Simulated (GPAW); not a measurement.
# MnPd (P4/mmm) in GPAW: reference runs

Aim: a first look at MnPd with PBE, on the cell as given.

Everything below comes from runs of GPAW 26.7.0. Logs are shortened: lines on timing, memory, paths and dates and some standing lists are left out, and cuts for length are marked. The log counts tension as positive stress, the text compression.

## Step 1: The structure

The structure is tetragonal, space group P4/mmm (No. 123). The conventional cell has a = 2.877 Å, b = 2.877 Å, c = 3.585 Å, α = 90.00°, β = 90.00°, γ = 90.00°. Pd (site symmetry 4/mmm) is surrounded by 8 Mn at 2.71 Å and 4 Pd at 2.88 Å. Mn (site symmetry 4/mmm) is surrounded by 8 Pd at 2.71 Å and 4 Mn at 2.88 Å.

## Step 2: Single point, PBE, collinear spin, ferromagnetic start

The input, run.py:

```python
from ase import Atoms
from ase.dft.bandgap import bandgap
from ase.io import write
from ase.units import Bohr, GPa
from gpaw import GPAW, PW
from gpaw.elf import elf_from_dft_calculation

atoms = Atoms(['Pd', 'Mn'],
              cell=[[2.877, 0.0, 0.0],
                    [0.0, 2.877, 0.0],
                    [0.0, 0.0, 3.585]],
              scaled_positions=[[0.5, 0.5, 0.5],
                                [0.0, 0.0, 0.0]],
              pbc=True)
atoms.set_initial_magnetic_moments([0.0, 4.0])

calc = GPAW(mode=PW(600),
            xc='PBE',
            kpts={'size': (9, 9, 8), 'gamma': True},
            occupations={'name': 'fermi-dirac', 'width': 0.05},
            nbands=29,
            convergence={'density': 1e-05, 'energy': 1e-05},
            maxiter=150,
            txt='gpaw.txt')
atoms.calc = calc
energy = atoms.get_potential_energy()
forces = atoms.get_forces()
stress = atoms.get_stress()
calc.write('gs.gpw')
write('result.traj', atoms)
print(f'Energy: {energy:.6f} eV')
print('Forces (eV/A):')
print(forces.round(4))
print('Stress (GPa):', (stress / GPa).round(3))
print('Moments:', calc.get_magnetic_moments().round(3))
print('Fermi level:', round(calc.get_fermi_level(), 4), 'eV')
print(f'Gap: {bandgap(calc)[0]:.4f} eV, direct: {bandgap(calc, direct=True)[0]:.4f} eV')

# fields on the real-space grid
write('density.cube', atoms, data=calc.get_pseudo_density() * Bohr**3)
write('potential.cube', atoms, data=calc.get_electrostatic_potential())
write('spin.cube', atoms, data=(calc.get_pseudo_density(spin=0) - calc.get_pseudo_density(spin=1)) * Bohr**3)
write('elf.cube', atoms, data=elf_from_dft_calculation(calc).data)
```

Potentials or basis: GPAW PAW data sets (gpaw-data 1.2.1), pw.

On the command line:

```bash
$ OMP_NUM_THREADS=1 python run.py
```

gpaw.txt:

```text
__  _  _
 | _ |_)|_||  |
 |__||  | ||/\| - 26.7.0

Input parameters:
  mode=PW(ecut=600.0),
  convergence={'density': 1e-05, 'energy': 1e-05},
  kpts=MonkhorstPack(size=(9, 9, 8), gamma=True),
  maxiter=150,
  nbands=29,
  occupations=Occupations(name='fermi-dirac', width=0.05),
  xc=XC(name='PBE')

Diagonalizing LCAO Hamiltonian
Converting LCAO to pw mode
   .------.
  /|      |
 * |      |
 | |  Pd  |
 | .------.
 |/      /
 Mn-----*

Atoms  # Å, Bohr magnetons
|   | symbol |        x |        y |        z |    initial magnetic moments |
|---|--------|----------|----------|----------|-----------------------------|
| 0 |     Pd | 1.438500 | 1.438500 | 1.792500 | ( 0.0000,  0.0000,  0.0000) |
| 1 |     Mn | 0.000000 | 0.000000 | 0.000000 | ( 0.0000,  0.0000,  4.0000) |

Unit cell  # Å
| periodic |        x |        y |        z |  lengths |    angles |
|----------|----------|----------|----------|----------|-----------|
|      yes | 2.877000 | 0.000000 | 0.000000 | 2.877000 | 90.000000 |
|      yes | 0.000000 | 2.877000 | 0.000000 | 2.877000 | 90.000000 |
|      yes | 0.000000 | 0.000000 | 3.585000 | 3.585000 | 90.000000 |

Number of symmetries: 16
Symmetry operations  # r_c * U_cc + t_c -> r_c
|    | kind |            matrix            |
|----|------|------------------------------|
|  0 |  E   |  1, 0, 0,  0, 1, 0,  0, 0, 1 |
|  1 |  σ   |  1, 0, 0,  0, 1, 0,  0, 0,-1 |
|  2 |  σ   |  1, 0, 0,  0,-1, 0,  0, 0, 1 |
|  3 |  C2  |  1, 0, 0,  0,-1, 0,  0, 0,-1 |
|  4 |  σ   |  0, 1, 0,  1, 0, 0,  0, 0, 1 |
|  5 |  C2  |  0, 1, 0,  1, 0, 0,  0, 0,-1 |
|  6 |  C4  |  0, 1, 0, -1, 0, 0,  0, 0, 1 |
|  7 |  S4  |  0, 1, 0, -1, 0, 0,  0, 0,-1 |
|  8 |  C4  |  0,-1, 0,  1, 0, 0,  0, 0, 1 |
|  9 |  S4  |  0,-1, 0,  1, 0, 0,  0, 0,-1 |
| 10 |  σ   |  0,-1, 0, -1, 0, 0,  0, 0, 1 |
| 11 |  C2  |  0,-1, 0, -1, 0, 0,  0, 0,-1 |
| 12 |  σ   | -1, 0, 0,  0, 1, 0,  0, 0, 1 |
| 13 |  C2  | -1, 0, 0,  0, 1, 0,  0, 0,-1 |
| 14 |  C2  | -1, 0, 0,  0,-1, 0,  0, 0, 1 |
| 15 |  i   | -1, 0, 0,  0,-1, 0,  0, 0,-1 |

BZ-sampling:
  Number of BZ points: 648
  Number of IBZ points: 75

  Monkhorst-Pack size: [9, 9, 8]
  Monkhorst-Pack shift: [0.0, 0.0, 0.0625]

K-points  # in reciprocal-cell coordinates
|     |                                coordinates |     weight |
|-----|--------------------------------------------|------------|
|   0 | (  0.00000000,   0.00000000,   0.00000000) | 0.00154321 |
|   1 | (  0.00000000,   0.00000000,   0.12500000) | 0.00308642 |
|   2 | (  0.00000000,   0.00000000,   0.25000000) | 0.00308642 |
|   3 | (  0.00000000,   0.00000000,   0.37500000) | 0.00308642 |
|   4 | (  0.00000000,   0.00000000,   0.50000000) | 0.00154321 |
|   5 | (  0.11111111,   0.00000000,   0.00000000) | 0.00617284 |
|   6 | (  0.11111111,   0.00000000,   0.12500000) | 0.01234568 |
|   7 | (  0.11111111,   0.00000000,   0.25000000) | 0.01234568 |
|   8 | (  0.11111111,   0.00000000,   0.37500000) | 0.01234568 |
|   9 | (  0.11111111,   0.00000000,   0.50000000) | 0.00617284 |
| ... |                                            |            |
|  74 | (  0.44444444,   0.44444444,   0.50000000) | 0.00617284 |

Plane wave coefficients: 1002
Cutoff: 600.0 eV

Spin-components: 2 (collinear spins)
Bands:           29
Projectors:      12
Spin-degeneracy: 1
Datatype:        complex128

Parallelization:
  kpt:    1
  domain: 1
  band:   1

Density:
  Valence electrons: 31.0
  Components: 2
  Grid points: [18 18 21]
  Charge: 0.0  # |e|

Potential:
  Grid points: [18 18 21]

species:
  Pd:
    name:    Palladium
    Z:       46.0
    valence: 16
    core:    30
    charge:  0.0  # [|e|]
    compensation charges:
      type: gauss
      rc: 0.38  # [Å]
      lmax: 2
    cutoffs:
      filter: 2.38  # [Å]
      core: 2.28  # [Å]
    projectors
    | kind |    occ | energy [eV] | rcut [Å] |
    |------|--------|-------------|----------|
    |   5s |  0.000 |      -3.315 |    1.228 |
    |   4p |  6.000 |     -51.209 |    1.360 |
    |   5p |  0.000 |      -0.314 |    1.360 |
    |   4d | 10.000 |      -4.047 |    1.228 |
    |    s |        |      23.896 |    1.228 |
    |    d |        |      23.165 |    1.228 |

    Using partial waves for Pd as LCAO basis

  Mn:
    name:    Manganese
    Z:       25.0
    valence: 15
    core:    10
    charge:  0.0  # [|e|]
    compensation charges:
      type: gauss
      rc: 0.38  # [Å]
      lmax: 2
    cutoffs:
      filter: 2.14  # [Å]
      core: 0.86  # [Å]
    projectors
    | kind |    occ | energy [eV] | rcut [Å] |
    |------|--------|-------------|----------|
    |   3s |  2.000 |     -85.859 |    1.275 |
    |   4s |  2.000 |      -5.106 |    1.275 |
    |   3p |  6.000 |     -54.597 |    1.281 |
    |   4p |  0.000 |      -1.371 |    1.281 |
    |   3d |  5.000 |      -6.771 |    1.138 |
    |    d |        |      20.441 |    1.138 |

    Using partial waves for Mn as LCAO basis

Reference energy: -168741.578791  # eV

eigensolver:
  PPCG
  Converge bands: occupied
  niter=2

density mixing:
  MSR1-Mixer
  Pratt-step length: 0.05
  Maximum mixing coefficient: 0.75
  Old densities: 10
  SVD Regularization: 0.005
  Good broyden scale: 1.0
  Trust region scale: 1.0
  Backstep threshold: 4.0
  History deletion threshold: 6.0
  Fourier metric: weight=20.0, sigma=0.015

occupation numbers:
  Fermi-Dirac:
    width: 0.0500  # eV

poisson solver:
  ecut: 4800.0  # eV

xc functional:
  name: PBE with 2 nearest neighbor stencil

convergence criteria:
- Maximum integral of absolute [dens]ity change: 1e-05 electrons / valence electron
- Maximum [total energy] change in last 3 cyles: 1e-05 eV / valence electron
- Maximum integral of absolute [eigenst]ate change: 4e-08 eV^2 / valence electron
maximum number of iterations: 150

SCF iterations
|iter     | |      energy | eigst |  dens |  magmom |
|---------|-|-------------|-------|-------|---------|
|iter:   1| |  -20.839974 | +0.14 |       |  +4.0042|
|iter:   2| |  -14.665320 | -1.61 | -0.50 |  +3.8862|
|iter:   3| |  -14.186356 | -2.50 | -1.07 |  +3.8988|
|iter:   4| |  -13.867926 | -2.02 | -1.20 |  +3.9692|
|iter:   5| |  -13.852091 | -3.13 | -1.50 |  +4.0265|
|iter:   6| |  -13.858292 | -2.90 | -1.59 |  +4.2059|
|iter:   7| |  -13.880538 | -3.15 | -1.84 |  +4.3900|
|iter:   8| |  -13.860759 | -3.78 | -2.02 |  +4.3670|
|iter:   9| |  -13.860855 | -5.34 | -2.82 |  +4.3578|
|iter:  10| |  -13.860925c| -5.34 | -2.87 |  +4.3588|
|iter:  11| |  -13.860910c| -6.91 | -3.23 |  +4.3601|
|iter:  12| |  -13.860899c| -6.64 | -3.43 |  +4.3637|
|iter:  13| |  -13.860899c| -7.62c| -4.20 |  +4.3643|
|iter:  14| |  -13.860898c| -7.80c| -4.53 |  +4.3648|
|iter:  15| |  -13.860898c| -9.23c| -5.37c|  +4.3647|

Converged in 15 steps
Energy contributions relative to reference atoms: (reference = -168741.578791)

Energy contributions:
  Kinetic:           5.327421
  Coulomb:          -8.337765
  Zero:              0.025711
  External:          0.000000
  Xc:              -10.873004
  Entropy:          -0.006523
  Spinorbit:         0.000000
  ----------------------------
  Free energy:     -13.864160
  Extrapolated:    -13.860898

dipole moment: (-6.434345, -6.434345, -8.017771)  # |e|*Ang

Total magnetic moment: (0.000000, 0.000000, 4.364748)

Local magnetic moments
|        x |        y |        z |
|----------|----------|----------|
| 0.000000 | 0.000000 | 0.357382 |  # Pd   0
| 0.000000 | 0.000000 | 3.802128 |  # Mn   1

Fermi level: 8.803
Eigenvalues  # (at kpt = [0.000, 0.000, 0.000])
| band index |      eig [eV] | occ [0-1] |      eig [eV] | occ [0-1] |
|------------|---------------|-----------|---------------|-----------|
|          0 |       -72.232 |     1.000 |       -67.980 |     1.000 |
|        ... |               |           |               |           |
|          8 |         3.414 |     1.000 |         4.201 |     1.000 |
|          9 |         3.624 |     1.000 |         4.338 |     1.000 |
|         10 |         5.595 |     1.000 |         6.498 |     1.000 |
|         11 |         5.595 |     1.000 |         6.498 |     1.000 |
|         12 |         6.351 |     1.000 |         7.326 |     1.000 |
|         13 |         6.603 |     1.000 |         9.445 |     0.000 |
|         14 |         7.372 |     1.000 |        10.340 |     0.000 |
|         15 |         8.031 |     1.000 |        11.321 |     0.000 |
|         16 |         8.309 |     1.000 |        11.351 |     0.000 |
|         17 |         8.309 |     1.000 |        11.351 |     0.000 |
|         18 |        12.622 |     0.000 |        13.140 |     0.000 |
|         19 |        19.232 |     0.000 |        19.826 |     0.000 |
|         20 |        19.232 |     0.000 |        19.826 |     0.000 |
|         21 |        19.667 |     0.000 |        20.954 |     0.000 |
|         22 |        25.207 |     0.000 |        26.609 |     0.000 |
|        ... |               |           |               |           |
|         28 |        35.296 |     0.000 |        35.227 |     0.000 |

No gap
No difference between direct/indirect transitions

Forces  # eV/Ang
|       x |       y |       z |
|---------|---------|---------|
| 0.00000 | 0.00000 | 0.00000 |  # Pd   0
| 0.00000 | 0.00000 | 0.00000 |  # Mn   1

Stress tensor  # eV/Ang^3
|         x |         y |        z |
|-----------|-----------|----------|
| -0.029931 |  0.000000 | 0.000000 |
|  0.000000 | -0.029931 | 0.000000 |
|  0.000000 |  0.000000 | 0.000330 |

# Writing to gs.gpw (mode='')
```

Wall time 1.9 min (1 thread of Arm Neoverse V2, shared host); peak memory 0.22 GiB.

Results:

| Item | Value |
| --- | --- |
| Free energy | -13.8642 eV |
| Pressure | 3.2 GPa |
| Band gap on the k mesh | none (metal or under the smearing width) |
| Net moment | 4.36 μB per cell |
| Site moments | Pd +0.36; Mn +3.80 μB |

Levels at points of the mesh, in eV from the Fermi level:
Spin up:
| k point | band 16 | band 17 | band 18 | band 19 | band 20 | band 21 |
| --- | --- | --- | --- | --- | --- | --- |
| (0.00, 0.00, 0.00) | -0.77 | -0.49 | -0.49 | 3.82 | 10.43 | 10.43 |
| (0.00, 0.00, 0.50) | -1.81 | -1.69 | -1.56 | -1.47 | 15.19 | 15.47 |
Spin down:
```csv
k point,band 9,band 10,band 11,band 12,band 13,band 14,band 15,band 16,band 17,band 18
"(0.00, 0.00, 0.00)",-4.60,-4.47,-2.31,-2.31,-1.48,0.64,1.54,2.52,2.55,2.55
"(0.00, 0.00, 0.50)",-4.14,-4.09,-2.20,-2.20,-1.53,-1.35,-0.06,1.55,1.55,1.89
```
